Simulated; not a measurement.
**Debugging a calculation of Al₃Cu**

The input below was meant for crystalline Al₃Cu, with r2SCAN, plane waves and PAW.

```yaml
crystal:
  lattice:
    - [2.7784054294, 0.0, 0.0]
    - [0.0, 2.7784054294, 0.0]
    - [0.0, 0.0, 7.51340341]
  atoms:
    - { symbol: Al, position: [0.0, 0.0, 0.5] }
    - { symbol: Al, position: [0.5, 0.5, 0.22611551] }
    - { symbol: Al, position: [0.5, 0.5, 0.77388449] }
    - { symbol: Cu, position: [0.0, 0.0, 0.0] }
basis:
  ecutwfc: 500
kpoints:
  mp_grid: { grid: [16, 16, 6] }
hamiltonian:
  xc: r2scan
scf:
  occupations: { method: gaussian, width: 0.1 }
  max_iter: 1
output:
  forces: true
  stress: true
  eigenvalues: true
```

Command:

```bash
dft run input.yaml --threads 1 --pin off --max-ram 2560MiB --backend cpu --events-out ev --progress --plain --runs-dir out
```

From the log (HF is the Harris–Foulkes energy, dr2 the density residual in eV):

```text
Pseudopotential: Al, paw, valence charge 3, recommended cutoff 500 eV (meta_gga)
Pseudopotential: Cu, paw, valence charge 19, recommended cutoff 500 eV (meta_gga)
Crystal: 4 atoms, lattice volume = 58.000 Å³
Basis set: ecut = 500 eV, 1459 PW (Γ), exchange–correlation on 96×96×240 points (64 copies of the dense FFT grid, shifted against one another)
Bands: 18, of which v1, the nominal top of the filled ones, is band 14 counted from 1 (13 counted from 0)
Symmetry: 16 space group operations
Space group: P4/mmm (ITA 123), of the structure as read, at distance tolerance 3.9e-5 Å
k-points: 180 of 1536
PAW frozen core: Al, regenerated for the run's functional (the file was generated under x = pbe(κ = 0.804, μ = 0.2195), c = pbe(β = 0.0667))
PAW frozen core: Cu, regenerated for the run's functional (the file was generated under x = pbe(κ = 0.804, μ = 0.2195), c = pbe(β = 0.0667))
Initial density: superposition of atomic densities, corrected by the library's trained network
SCF iter   1: HF=-8252.839334 eV  Δρ=2.22e-2  dr2=2.90e-1  dr2_τ=1.61e-2
Error: did not converge after 1 iterations: dr2 = 2.90e-1 (threshold 1.00e-7), under the density mixer `msr1`, which `scf.mixing.algorithm: auto` chose by the deck's other keys (type `scf.mixing.algorithm: msr1` to keep it); raise `scf.max_iter`, which need not help a stalled SCF …
```

Question: What is the cause?
A. A Hubbard U on a species that isn't in the cell
B. Plain mixing at a large step in a long cell
C. An atom listed twice
D. Too few SCF iterations allowed
E. No spin polarisation on a magnet

Answer: D. The limit came before the density residual met its threshold. The cure is a higher or no limit.

Fix:

```diff
 scf:
-  max_iter: 1
```

The mended run converges, with a pressure of 0.49 GPa, a largest force of 0.154 eV/Å, no gap.

Time of the mended run: 21 s on 1 thread of Intel(R) Xeon(R) 6975P-C (Granite Rapids), on a shared host, peak memory 0.63 GiB.